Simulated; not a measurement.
## Calculated field gradients at the nuclei for NaLiV₂O₆

The cell is a computed structure from the Materials Project (it need not be an observed phase), atoms as given.

Space group C2/c (No. 15); a = 10.7453, b = 9.9418, c = 5.9383 Å, β = 113.14°.

```
site  Wyckoff  site symmetry       x       y       z
  Na       4e              2  0.5000  0.4017  0.7500
  Li       4e              2  0.5000  0.2739  0.2500
   V       8f              1  0.2981  0.0899  0.7973
  O9       8f              1  0.1274  0.1053  0.6781
 O13       8f              1  0.3747  0.2392  0.8825
 O17       8f              1  0.3487  0.0147  0.5675
```

One atom of each set is listed; the run and its k-mesh use a cell of 20 atoms with edges of 7.32, 7.32, 5.94 Å.

Computed with an electronic-structure code: DFT, PBE, plane waves and PAW, scalar-relativistic, 420 eV cutoff, Γ-centred 4×4×5 k-points, Fermi–Dirac smearing 0.02 eV.

Conventions: |V_zz| ≥ |V_yy| ≥ |V_xx|, η = (V_xx − V_yy)/V_zz, C_Q = eQV_zz/h.

Na-23: I = 3/2, Q = 104.0 mb; Li-7: I = 3/2, Q = -40.10 mb; ⁵¹V: I = 7/2, Q = -52.00 mb; O-17: I = 5/2, Q = -25.58 mb. Q values from Pyykkö, Mol. Phys. 116, 1328 (2018).

**Question.** Give the quadrupolar parameters of the distinct sites.

**Answer.** 

```
site  atoms                                                          first shell  V_zz (10²¹ V/m²)     η  C_Q (MHz)
  Na      2                                                   6 O at 2.37–2.57 Å             -0.63  0.43      -1.58
  Li      2                               4 O at 1.99–2.09 Å; also 2 O at 3.27 Å              0.15  0.28     -0.145
   V      4                                                   4 O at 1.68–1.82 Å             -3.98  0.26       5.01
  O9      4  1 V at 1.69 Å, 1 Li at 1.99 Å, angle 134°; also 2 Na at 2.37–2.57 Å             -2.89  0.13       1.78
 O13      4       1 V at 1.68 Å, 1 Li at 2.09 Å, angle 120°; also 1 Na at 2.42 Å             -2.37  0.05       1.47
 O17      4                  2 V at 1.81–1.82 Å, angle 146°; also 1 Li at 3.27 Å              4.21  0.35      -2.60
```

At O17 V_zz runs parallel to the line that joins its two neighbours (within 5°).

The largest force is 0.9 eV/Å, so the atoms aren't at the calculated equilibrium and relaxing them would move these values. With these PAW files V_zz is typically within 2 to 3 % of all-electron values, but misses above 10 % occur on Li.

The run took 56 s of wall time (56 s of CPU time) and 0.85 GiB at its peak, on 1 thread of Arm Neoverse V2 (aarch64; 8 cores open to the job, memory cap 2.5 GiB, no GPU), a shared host with a load of 0.2 a core.
